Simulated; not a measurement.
LaC2: frozen-core PAW against all-electron methods

```
La C
1.0
    -1.96700    1.96700    3.28600
     1.96700   -1.96700    3.28600
     1.96700    1.96700   -3.28600
La C
1 2
Direct
  0.00000 0.00000 0.00000
  0.40300 0.40300 0.00000
  0.59700 0.59700 0.00000
```

Atom numbers follow the list: La1, C2, C3.

The geometry is COD entry 4124622, unchecked; take it as a test cell.

No spin–orbit coupling, which matters for the heavy atoms here.

Methods: DFT, PBE, PAW with the program's default frozen-core files, scalar-relativistic; DFT, PBE, all-electron LAPW, scalar-relativistic.

For PAW: a Γ-centred 15×15×15 k mesh, Fermi–Dirac smearing of 0.05 eV, cutoff 420 eV, no spin polarisation. LAPW targets a basis error of 0.5 meV/atom. The runs share mesh, smearing and spin set-up. Plane-wave (PAW) pressures include the program's estimate of the Pulay term.

Stress and pressure are positive in compression.

Levels count from the Fermi level.

PAW results:

```csv
quantity,PAW
pressure (GPa),2.23
stress xx (GPa),0.95
stress zz (GPa),4.79
"force on C2, z (eV/Å)",-1.257
highest filled level at Γ (eV),-0.072
lowest empty level at Γ (eV),0.529
highest filled level at S0 (eV),-3.101
lowest empty level at S0 (eV),1.157
highest filled level at M (eV),-0.717
lowest empty level at M (eV),2.198
```

Q: What does all-electron LAPW give for the same quantities?

A: 
```
                       quantity    LAPW
                 pressure (GPa)    2.24
                stress xx (GPa)    0.99
                stress zz (GPa)    4.75
          force on C2, z (eV/Å)  -1.238
 highest filled level at Γ (eV)  -0.074
   lowest empty level at Γ (eV)   0.528
highest filled level at S0 (eV)  -3.101
  lowest empty level at S0 (eV)   1.162
 highest filled level at M (eV)  -0.717
   lowest empty level at M (eV)   2.208
```

Time and hardware: of two timed runs behind this (inputs of 3 atoms), the shorter needed 33 s of wall time and the longer 7.2 min, on one thread of Arm Neoverse V2. Launch command: `dft run input.yaml --threads 1 --pin off --max-ram 4096MiB --backend cpu --events-out ev --progress --plain --runs-dir out`. The hosts were shared, so the times are rough. The program was a development build.
